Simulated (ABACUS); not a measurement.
The system is ZnS.

```
Zn S
1.0
     0.00000    2.70200    2.70200
     2.70200    0.00000    2.70200
     2.70200    2.70200    0.00000
Zn S
1 1
Direct
  0.75000 0.75000 0.75000
  0.00000 0.00000 0.00000
```

Base run:

| Property | Result |
| --- | --- |
| Program | ABACUS 3.10.1 |
| Functional | BLYP |
| Potentials or basis | PseudoDojo NC SR 0.4.1 PBE standard |
| Cutoff | 1143 eV |
| Density cutoff | 4572 eV |
| Basis | plane waves |
| k mesh | 7 × 7 × 7 |
| Occupations | fermi-dirac, width 0.05 eV |
| Spin | no spin polarisation |

Its results: band gap on the k mesh 2.05 eV, direct.

Task: The run is repeated on the same cell with these changes: functional from BLYP to WC. What comes out?

Result: Band gap on the k mesh 1.92 eV, direct.

Caveats: an odd mesh through Γ misses points on the zone boundary, where band edges often lie.

Not every run made on this cell is shown here.

Wall-clock times with 2 atoms in the input: WC band structure, 7.7 s; BLYP band structure, 8.5 s. They ran on 4 MPI ranks of Intel Xeon Platinum 8488C (Sapphire Rapids). The times give a sense of scale, and aren't a controlled comparison. The hosts were shared, so the times are rough.
